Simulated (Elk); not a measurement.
# CdSe: the change of interstitial charge with volume per atom

Results calculated with Elk 11.2.3 patched, not measured. All-electron APW+lo DFT of a crystal at fixed atoms; charges and moments inside the muffin-tin spheres and between them, moments signed along the start.

Cell of the first row (space group P6_3mc, No. 186):
```
cell vectors (Å)
   4.2574     0.0000     0.0000
  -2.1287     3.6870     0.0000
   0.0000     0.0000     6.9451
atoms (fractions of the cell vectors)
Cd  0.66667  0.33333  0.49995
Cd  0.33333  0.66667  0.99995
Se  0.66667  0.33333  0.87591
Se  0.33333  0.66667  0.37591
```

Settings of every row: method all-electron APW+lo; functional PBE; relativity scalar; k mesh 6x6x4; filling fermi-dirac; smearing width 0.0136 eV; radius times cutoff 8; density cutoff 16 1/bohr; wave l max 10; potential l max 7; inner l max 3; radial mesh scale 2; empty states per atom 8; radial step 4; loop limit 120; point nuclei yes; added local orbitals none.

Atom:
```csv
element,start moment (sign of the seed field),sphere radius (Å)
Cd,0,1.27
Cd,0,1.27
Se,0,1.1748
Se,0,1.1748
```

```csv
row,volume per atom (Å³),interstitial charge (electrons)
1,27.254,7.4938
2,27.834,7.5530
3,28.414,7.6085
4,28.704,?
5,28.994,7.6604
6,29.284,7.6851
7,29.574,7.7090
8,30.153,7.7546
9,30.733,7.7976
```

Question: what interstitial charge should row 4 give?

Worked fit of interstitial charge. Take t = volume per atom − 29, in Å³. The shown rows have t = -1.746, -1.166, -0.586, -0.006, 0.284, 0.574, 1.153, 1.733. Least squares give interstitial charge = 7.66086 + 0.087098 × t − 0.004825 × t² electrons; a straight line predicts inner rows, each left out in turn, worse (root mean square 0.0047 against 0.00031 electrons). The rows lie off it by -0.0003, 0.0003, 0.0003, 0.0001, -0.0001, -0.0003, -0.0003, 0.0003, a smooth pattern that one more power would take up: the form is only approximate. The withheld row has t = -0.296, so the fit gives 7.66086 + 0.087098 × (-0.296) − 0.004825 × (-0.296)² = 7.6347 electrons.

The calculation gave 7.6348 electrons. The fit lies 0.0001 electrons (0.033 % of the column's range) below it, one unit of the last digit.

Cost: 9 timed runs behind this (inputs of 4 atoms) needed 2.9 to 6.5 min of wall time each (median 3.9 min), on one thread of various Arm Neoverse and Intel Xeon processors. Launch command: `OMP_NUM_THREADS=1 elk`. The hosts were shared with other jobs.
